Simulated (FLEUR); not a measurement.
# InPt: equation of state with AM05

Crystal: InPt.

```
CELL_PARAMETERS angstrom
1.58244 0.91362 4.32863
-1.58244 0.91362 4.32863
0.00000 -1.82725 4.32863
ATOMIC_POSITIONS crystal
Pt 0.00000 0.00000 0.00000
In 0.50000 0.50000 0.50000
```

The cell comes from a database or a generator and needn't be the stable form of this composition.

```yaml
Program: FLEUR MaX-R8.1 (later development tree)
Task: equation of state
Functional: AM05
Potentials_or_basis: all-electron
Basis: FLAPW
Kmax: 4.54 1/bohr
k_mesh: 10 × 10 × 10
Occupations: fermi-dirac, width 0.05 eV
Spin: no spin polarisation
```

The equilibrium volume is 17.78 Å³/atom and the bulk modulus at fixed shape and positions is 154 GPa. The pressure derivative of the bulk modulus is 5.5 (rough: it moves with the points fitted).

Energy against volume, from the lowest point:
| volume (Å³/atom) | energy (meV/atom) |
| --- | --- |
| 17.648 | 0.00 |
| 18.023 | 1.02 |
| 18.774 | 23.10 |
| 19.525 | 66.57 |
| 19.901 | 94.59 |

Caveat: the cell was scaled at fixed shape and fractional positions, which overstates the stiffness of a crystal with free parameters, most of all of layers and chains. The run has no spin-orbit coupling, so splittings on Pt are missing.
